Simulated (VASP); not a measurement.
Write the native input for VASP 6.6.1 that does the following.

| Property | Result |
| --- | --- |
| Task | band structure |
| Functional | PBE |
| Potentials or basis | VASP PAW PBE potentials, release 64 (In_d, Co, N) |
| Cutoff | 900 eV |
| k mesh | 5 × 5 × 5 |
| Occupations | fermi-dirac, width 0.05 eV |
| Spin | collinear spin, ferromagnetic start |
| Starting moments | [0.0, 2.0, 2.0, 2.0, 0.0] μB |
| Further INCAR settings | ALGO = Normal; EDIFF = 1e-06; NBANDS = 34 |

InCo3N:

```
In Co N
1.0
     3.82710    0.00000    0.00000
     0.00000    3.82710    0.00000
     0.00000    0.00000    3.82710
In Co N
1 3 1
Cartesian
  0.0000 0.0000 0.0000
  0.0000 1.9136 1.9136
  1.9136 0.0000 1.9136
  1.9136 1.9136 0.0000
  1.9136 1.9136 1.9136
```

The cell comes from a database or a generator and needn't be the stable form of this composition.

The input as run:

POSCAR

```
InCo3N
1.0
    3.8271013967      0.0000000000      0.0000000000
    0.0000000000      3.8271013967      0.0000000000
    0.0000000000      0.0000000000      3.8271013967
In Co N
1 3 1
Direct
    0.0000000000      0.0000000000      0.0000000000
    0.0000000000      0.5000000000      0.5000000000
    0.5000000000      0.0000000000      0.5000000000
    0.5000000000      0.5000000000      0.0000000000
    0.5000000000      0.5000000000      0.5000000000
```

INCAR.step1

```
SYSTEM = InCo3N
PREC = Accurate ; ENCUT = 900
EDIFF = 1E-6 ; ISMEAR = -1
SIGMA = 0.05 ; LREAL = .FALSE.
LASPH = .TRUE. ; NELM = 100
ALGO = Normal ; ISIF = 2
LWAVE = .FALSE. ; LCHARG = .TRUE.
ISPIN = 2 ; MAGMOM = 0 2 2 2 0
LORBIT = 11 ; LMAXMIX = 4
GGA = PE ; NBANDS = 34
```

KPOINTS.step1

```
Automatic mesh
0
G
  5 5 5
  0 0 0
```

INCAR.step2

```
SYSTEM = InCo3N
PREC = Accurate ; ENCUT = 900
EDIFF = 1E-6 ; ISMEAR = 0
SIGMA = 0.05 ; LREAL = .FALSE.
LASPH = .TRUE. ; NELM = 100
ALGO = Normal ; ISIF = 2
LWAVE = .FALSE. ; LCHARG = .FALSE.
ISPIN = 2 ; MAGMOM = 0 2 2 2 0
LORBIT = 11 ; LMAXMIX = 4
GGA = PE ; NBANDS = 34
ICHARG = 11
```

KPOINTS.step2

```
path GXMGRX,MR
15
line-mode
reciprocal
 0.0000000000  0.0000000000  0.0000000000  G
 0.0000000000  0.5000000000  0.0000000000  X

 0.0000000000  0.5000000000  0.0000000000  X
 0.5000000000  0.5000000000  0.0000000000  M

 0.5000000000  0.5000000000  0.0000000000  M
 0.0000000000  0.0000000000  0.0000000000  G

 0.0000000000  0.0000000000  0.0000000000  G
 0.5000000000  0.5000000000  0.5000000000  R

 0.5000000000  0.5000000000  0.5000000000  R
 0.0000000000  0.5000000000  0.0000000000  X

 0.5000000000  0.5000000000  0.0000000000  M
 0.5000000000  0.5000000000  0.5000000000  R
```

Potentials or basis: VASP PAW PBE potentials, release 64 (In_d, Co, N).

The run is started by

```console
$ cat potpaw_PBE.64/In_d/POTCAR potpaw_PBE.64/Co/POTCAR potpaw_PBE.64/N/POTCAR > POTCAR
$ cp INCAR.step1 INCAR
$ cp KPOINTS.step1 KPOINTS
$ mpirun -np 1 vasp_std > vasp.out
$ cp INCAR.step2 INCAR
$ cp KPOINTS.step2 KPOINTS
$ mpirun -np 1 vasp_std > vasp.out
```

Results of the run:

The band gap along the path is none (metal or under the smearing width) and the net moment is 2.74 μB per cell.

Caveat: the log is that of the step along the path at fixed density, whose energy, stress, charges and moments have no meaning; spin-orbit coupling is left out, which moves the levels of the heavy elements.

It took 5 min on 1 thread of AMD EPYC 9R45 (Zen 5) (shared host), peak memory 0.65 GiB.
